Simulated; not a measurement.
Cu3Pd: equation of state with LDA

Crystal: Cu3Pd.

```
CELL_PARAMETERS angstrom
3.69700 0.00000 0.00000
0.00000 3.69700 0.00000
0.00000 0.00000 3.65900
ATOMIC_POSITIONS crystal
Pd 0.00000 0.00000 0.00000
Cu 0.50000 0.50000 0.00000
Cu 0.50000 0.00000 0.50000
Cu 0.00000 0.50000 0.50000
```

```yaml
Program: an electronic-structure code
Task: equation of state
Functional: LDA
Potentials_or_basis: built-in PAW
Cutoff: 420 eV
Density_cutoff: 1680 eV
k_mesh: 7 × 7 × 7
Occupations: fermi-dirac, width 0.05 eV
Spin: no spin polarisation
```

```json
{
  "Equilibrium volume": "11.79 Å³/atom (rough: see the caveat)",
  "Bulk modulus at fixed shape and positions": "198 GPa (rough)"
}
```

Energy against volume, from the lowest point:
| volume (Å³/atom) | energy (meV/atom) |
| --- | --- |
| 11.752 | 0.00 |
| 12.003 | 2.08 |
| 12.253 | 10.07 |
| 12.503 | 23.22 |
| 12.753 | 40.93 |
| 13.003 | 62.61 |
| 13.253 | 87.78 |

All runs of the series together: 24 s on 2 threads of Arm Neoverse V1 (shared host).

Caveat: the minimum lies near or beyond the end of the volumes run; the cell was scaled at fixed shape and fractional positions, which overstates the stiffness of a crystal with free parameters, most of all of layers and chains.
